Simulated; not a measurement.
The system is NbRu.

```xyz
2
Lattice="3.0000 0.0000 0.0000 0.0000 3.0000 0.0000 0.0000 0.0000 3.3800" Properties=species:S:1:pos:R:3 pbc="T T T"
Ru    1.5000    1.5000    1.6900
Nb    0.0000    0.0000    0.0000
```

Base run:

| Property | Result |
| --- | --- |
| Program | unnamed code |
| Functional | PBEsol |
| Potentials or basis | all-electron PAW datasets made for the crystal |
| Cutoff | 260 eV |
| Density cutoff | 1040 eV |
| k mesh | 9 × 9 × 8 |
| Occupations | fermi-dirac, width 0.05 eV |
| Spin | no spin polarisation |

Its results: pressure 4.6 GPa.

Problem. The run is repeated on the same cell with these changes: functional from PBEsol to LDA; potentials or basis from all-electron PAW datasets made for the crystal to all-electron LAPW, scalar-relativistic; cutoff from 260 eV to 256 eV; density cutoff from 1040 eV to 1022 eV. What comes out?

Solution. Pressure -0.4 GPa.

Not every run made on this cell is shown here.

Timing: of two timed runs behind this (inputs of 2 atoms), the shorter took 18 s of wall time and the longer 64 s, on one thread of Arm Neoverse V2 or Intel Xeon at 2.5 GHz (Skylake/Cascade Lake). The hosts were shared with other jobs. The program was a development build.
